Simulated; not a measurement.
# BiTe across functionals

```yaml
crystal:
  lattice:
    - [0.00000, 3.23500, 3.23500]
    - [3.23500, 0.00000, 3.23500]
    - [3.23500, 3.23500, 0.00000]
  atoms:
    - { symbol: Bi, position: [0.00000, 0.00000, 0.00000] }
    - { symbol: Te, position: [0.50000, 0.50000, 0.50000] }
```

Atoms are numbered in the order listed.

The conventional cell has a = 6.470 Å, b = 6.470 Å, c = 6.470 Å, α = 90.00°, β = 90.00°, γ = 90.00°. Around Bi (atom 1) lie 6 Te at 3.23 Å. Te (atom 2) has 6 Bi at 3.23 Å as nearest neighbours.

The cell is COD entry 9008604, as deposited and not checked against the literature; nothing was relaxed.

No spin–orbit coupling, which matters for the heavy atoms here.

One fixed cell is solved with several functionals by all-electron LAPW, scalar-relativistically. A positive pressure means that the functional wants a larger cell.

The runs use a Γ-centred 10×10×10 k mesh, Fermi–Dirac smearing of 0.08 eV, basis error target 0.5 meV/atom, no spin polarisation.

```tsv
setting	P (GPa)	lowest level at Γ above −25 eV, from the valence-band top or, without a gap, the Fermi level (eV)
PBE	0.81	-23.17
LDA	-2.77	-23.01
PBEsol	-1.66	-23.08
r²SCAN	0.02	-24.00
```

Run times: 4 timed runs behind this (inputs of 2 atoms) took 11 to 16 s of wall time each, on one thread of Intel Xeon 6975P-C (Granite Rapids), where recorded. Launch command of the longest: `dft run input.yaml --threads 1 --pin off --max-ram 2048MiB --backend cpu --events-out ev --progress --plain --runs-dir out`. Some hosts were shared, so the times are rough. The program was a development build.
